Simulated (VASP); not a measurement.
# ZnGa2O4 (Fd-3m) in VASP: further runs, part 2 of 2

VASP 6.6.1. Earlier steps stand in the parts before.

### 3 Relaxation of cell and atoms, PBEsol

This run uses another cell than the first one, of 10.39 Å³/atom, 1.003 times its volume.

INCAR reads:

```
SYSTEM = ZnGa2O4
  PREC = Accurate
  ENCUT = 600
  EDIFF = 1E-7
  ISMEAR = 0
  SIGMA = 0.03
  LREAL = .False.
  LASPH = .True.
  NELM = 80
  ALGO = Normal
  ISIF = 3
  LWAVE = .False.
  LCHARG = .False.
  GGA = PS
  IBRION = 2
  NSW = 90
  EDIFFG = -0.005
  KPAR = 4
```

KPOINTS reads:

```
Automatic mesh
0
Gamma
  6 6 6
  0 0 0
```

POSCAR reads:

```
ZnGa2O4                                 
1.0
    0.0000000000      4.1746942910      4.1746942910
    4.1746942910      0.0000000000      4.1746942910
    4.1746942910      4.1746942910      0.0000000000
  Zn              Ga              O             
     2     4     8
Direct
     0.5000000000000000    0.5000000000000000    0.5000000000000000
     0.7500000000000000    0.7500000000000000    0.7500000000000000
     0.1250000000000000    0.1250000000000000    0.6250000000000000
     0.1250000000000000    0.6250000000000000    0.1250000000000000
     0.6250000000000000    0.1250000000000000    0.1250000000000000
     0.1250000000000000    0.1250000000000000    0.1250000000000000
     0.8863900171037319    0.3408299486888042    0.8863900171037319
     0.3636099828962681    0.3636099828962681    0.9091700513111958
     0.3636099828962681    0.3636099828962681    0.3636099828962681
     0.9091700513111958    0.3636099828962681    0.3636099828962681
     0.8863900171037319    0.8863900171037319    0.8863900171037319
     0.3408299486888042    0.8863900171037319    0.8863900171037319
     0.3636099828962681    0.9091700513111958    0.3636099828962681
     0.8863900171037319    0.8863900171037319    0.3408299486888042
```

Potentials or basis: VASP PAW PBE potentials, release 64 (Zn, Ga_d, O).

The run is started by

```bash
$ cat potpaw_PBE.64/Zn/POTCAR potpaw_PBE.64/Ga_d/POTCAR potpaw_PBE.64/O/POTCAR > POTCAR
$ mpirun -np 4 vasp_std > vasp.out
```

OUTCAR:

```text
SYSTEM = ZnGa2O4
   PREC = Accurate
   ENCUT = 600
   EDIFF = 1E-7
   ISMEAR = 0
   LREAL = .False.
   LASPH = .True.
   NELM = 80
   ISIF = 3
   GGA = PS
   IBRION = 2
   NSW = 90
   EDIFFG = -0.005

 ion  position               nearest neighbor table
   1  0.500  0.500  0.500-   9 1.97   8 1.97  10 1.97  13 1.97
   2  0.750  0.750  0.750-  11 1.97  14 1.97  12 1.97   7 1.97
   3  0.125  0.125  0.625-   7 2.00  10 2.00  12 2.00  13 2.00   9 2.00  11 2.00
   4  0.125  0.625  0.125-   8 2.00  10 2.00  12 2.00  14 2.00   9 2.00  11 2.00
   5  0.625  0.125  0.125-   7 2.00   8 2.00  13 2.00  14 2.00   9 2.00  11 2.00
   6  0.125  0.125  0.125-   7 2.00   8 2.00  10 2.00  12 2.00  13 2.00  14 2.00
   7  0.886  0.341  0.886-   2 1.97   3 2.00   5 2.00   6 2.00
   8  0.364  0.364  0.909-   1 1.97   4 2.00   5 2.00   6 2.00
   9  0.364  0.364  0.364-   1 1.97   3 2.00   4 2.00   5 2.00
  10  0.909  0.364  0.364-   1 1.97   3 2.00   4 2.00   6 2.00
[... 1447 lines left out ...]

  FORCE on cell =-STRESS in cart. coord.  units (eV):
  Direction    XX          YY          ZZ          XY          YZ          ZX
  --------------------------------------------------------------------------------------
  -------------------------------------------------------------------------------------
  Total       -0.0440787     -0.0440787     -0.0440787      0.0000000     -0.0000000     -0.0000000
  in kB       -0.4853284     -0.4853284     -0.4853284      0.0000000     -0.0000000     -0.0000000
  external PRESSURE =      -0.4853284 kB  Pullay stress =       0.0000000 kB

 VOLUME and BASIS-vectors are now :
 -----------------------------------------------------------------------------
  energy-cutoff  :      600.00
  volume of cell :      145.51
      direct lattice vectors                 reciprocal lattice vectors
     0.000000000  4.174694291  4.174694291    -0.119769249  0.119769249  0.119769249
     4.174694291  0.000000000  4.174694291     0.119769249 -0.119769249  0.119769249
     4.174694291  4.174694291  0.000000000     0.119769249  0.119769249 -0.119769249

 POSITION                                       TOTAL-FORCE (eV/Angst)
 -----------------------------------------------------------------------------------
      4.17469      4.17469      4.17469         0.000000      0.000000      0.000000
      6.26204      6.26204      6.26204         0.000000      0.000000      0.000000
      3.13102      3.13102      1.04367         0.000000      0.000000      0.000000
      3.13102      1.04367      3.13102         0.000000      0.000000      0.000000
      1.04367      3.13102      3.13102         0.000000      0.000000      0.000000
      1.04367      1.04367      1.04367         0.000000      0.000000      0.000000
      5.12327      7.40081      5.12327         0.002827     -0.002827      0.002827
      5.31347      5.31347      3.03592        -0.002827     -0.002827      0.002827
      3.03592      3.03592      3.03592         0.002827      0.002827      0.002827
      3.03592      5.31347      5.31347         0.002827     -0.002827     -0.002827
      7.40081      7.40081      7.40081        -0.002827     -0.002827     -0.002827
      7.40081      5.12327      5.12327        -0.002827      0.002827      0.002827
      5.31347      3.03592      5.31347        -0.002827      0.002827     -0.002827
      5.12327      5.12327      7.40081         0.002827      0.002827     -0.002827
 -----------------------------------------------------------------------------------
    total drift:                                0.000000      0.000000      0.000000

  FREE ENERGIE OF THE ION-ELECTRON SYSTEM (eV)
  ---------------------------------------------------
  free  energy   TOTEN  =       -84.1344155429 eV

  energy  without entropy=      -84.1344155429  energy(sigma->0) =      -84.13441554

 reached required accuracy - stopping structural energy minimisation
```

OSZICAR:

```text
N       E                     dE             d eps       ncg     rms          rms(c)
DAV:   1     0.199984300870E+04    0.19998E+04   -0.58715E+04  2618   0.323E+03
DAV:   2     0.419881128816E+03   -0.15800E+04   -0.14856E+04  2368   0.945E+02
[... 10 lines left out ...]
DAV:  13    -0.841344170381E+02    0.17150E-04   -0.29829E-04  3800   0.101E-01    0.274E-02
DAV:  14    -0.841344198726E+02   -0.28345E-05   -0.63978E-05  2944   0.156E-01    0.128E-02
DAV:  15    -0.841344167333E+02    0.31393E-05   -0.10068E-05  3120   0.375E-02    0.764E-03
DAV:  16    -0.841344162241E+02    0.50921E-06   -0.31718E-06  3560   0.141E-02    0.445E-03
DAV:  17    -0.841344156602E+02    0.56386E-06   -0.13185E-06  2984   0.826E-03    0.153E-03
DAV:  18    -0.841344155412E+02    0.11902E-06   -0.58204E-07  2392   0.406E-03    0.713E-04
DAV:  19    -0.841344155429E+02   -0.16880E-08   -0.40785E-08  1432   0.212E-03
   1 F= -.84134416E+02 E0= -.84134416E+02  d E =-.841344E+02
```

Run time: 95 s. Hardware: 4 MPI ranks of Intel Xeon Platinum 8488C (Sapphire Rapids), shared host; peak memory 0.42 GiB.

What came out:

```yaml
Free_energy: -84.1344 eV
Pressure_after_relaxing: 0.0 GPa
Largest_force_after_relaxing: 0.005 eV/Å
Band_gap_on_the_k_mesh: 2.49 eV, indirect (least direct gap 2.67 eV)
```

Forces in eV/Å, atoms in the order of the input:
```
Zn   0.000  0.000  0.000
Zn   0.000  0.000  0.000
Ga   0.000  0.000  0.000
Ga   0.000  0.000  0.000
Ga   0.000  0.000  0.000
Ga   0.000  0.000  0.000
O    0.003 -0.003  0.003
O   -0.003 -0.003  0.003
O    0.003  0.003  0.003
O    0.003 -0.003 -0.003
O   -0.003 -0.003 -0.003
O   -0.003  0.003  0.003
O   -0.003  0.003 -0.003
O    0.003  0.003 -0.003
```

Final structure:
```cif
data_structure
_symmetry_space_group_name_H-M 'P 1'
_symmetry_Int_Tables_number 1
_cell_length_a 5.9039
_cell_length_b 5.9039
_cell_length_c 5.9039
_cell_angle_alpha 60.000
_cell_angle_beta 60.000
_cell_angle_gamma 60.000
_cell_volume 145.51
loop_
_atom_site_label
_atom_site_type_symbol
_atom_site_fract_x
_atom_site_fract_y
_atom_site_fract_z
_atom_site_occupancy
Zn1 Zn 0.50000 0.50000 0.50000 1
Zn2 Zn 0.75000 0.75000 0.75000 1
Ga1 Ga 0.12500 0.12500 0.62500 1
Ga2 Ga 0.12500 0.62500 0.12500 1
Ga3 Ga 0.62500 0.12500 0.12500 1
Ga4 Ga 0.12500 0.12500 0.12500 1
O1 O 0.88639 0.34083 0.88639 1
O2 O 0.36361 0.36361 0.90917 1
O3 O 0.36361 0.36361 0.36361 1
O4 O 0.90917 0.36361 0.36361 1
O5 O 0.88639 0.88639 0.88639 1
O6 O 0.34083 0.88639 0.88639 1
O7 O 0.36361 0.90917 0.36361 1
O8 O 0.88639 0.88639 0.34083 1
```

Caveat: the relaxation stopped at its first step, so nothing moved; the PAW data sets were made with another functional, which shifts forces and pressure a little.
